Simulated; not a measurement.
**SiC: Al on a Si site**

Theory: DFT PBE, scalar-relativistic, plane waves, PAW. Settings: 420 eV cutoff, 2×2×2 k-mesh, Gaussian smearing of 0.01 eV, collinear spin in charge 0 alone.

Host crystal, relaxed:

```
Si C
1.0
     0.00000    2.18986    2.18986
     2.18986    0.00000    2.18986
     2.18986    2.18986    0.00000
Si C
1 1
Direct
  0.75000 0.75000 0.75000
  0.00000 0.00000 0.00000
```

Supercell of 54 atoms, rows in host cell vectors: 3 0 0; 0 3 0; 0 0 3. Atoms relax at the host's cell from a start displaced at random by 0.06 Å near the defect, so other minima may exist. The cell is small, so energies carry finite-size errors of tenths of an eV. The host's Kohn–Sham gap is 1.37 eV. Atoms are taken from and returned to the elements' standard states. Charged cells are corrected for image charges with the computed static dielectric tensor (mean 10.4) and aligned with the host's potential at far atoms (alignment terms reach 0.01 eV; the program doubts the alignment in some charges, where it is up to 0.01 eV). No band-filling term is added, and the Fermi level counts from the host's valence band top.

Defect: Al on a Si site at (0.750, 0.750, 0.750) of the host cell.

(1) What is the formation energy of the neutral defect?

(2) Does the neutral defect carry a moment, and how do its surroundings relax?

(3) Charges 0, -1 were computed. Which is stable where in the gap?

Answers

(1) 1.68 eV.

(2) It changes the cell's moment by 0.25 μB (a fraction, from partly filled bands). The nearest neighbours before are 4 C at 1.90 Å; after relaxation the atoms near the site are 3 C at 1.98 Å, 1 C at 2.00 Å; the largest move is 0.09 Å.

(3) Among the charges computed the stable one is 0 at the valence band top, changing to -1 at 0.27 eV. In charge 0 the cell has partly filled bands: a level of the defect may be part filled, the carrier may sit in the host's bands, or levels may cross between the k points, so transitions that involve it are doubtful. Levels between neighbouring charges: (0/-1) 0.27 eV.

Cost: 3 runs of about 83 core-minutes in all, on Intel Xeon Processor @ 2.50GHz (Skylake/Cascade Lake) (shared hosts).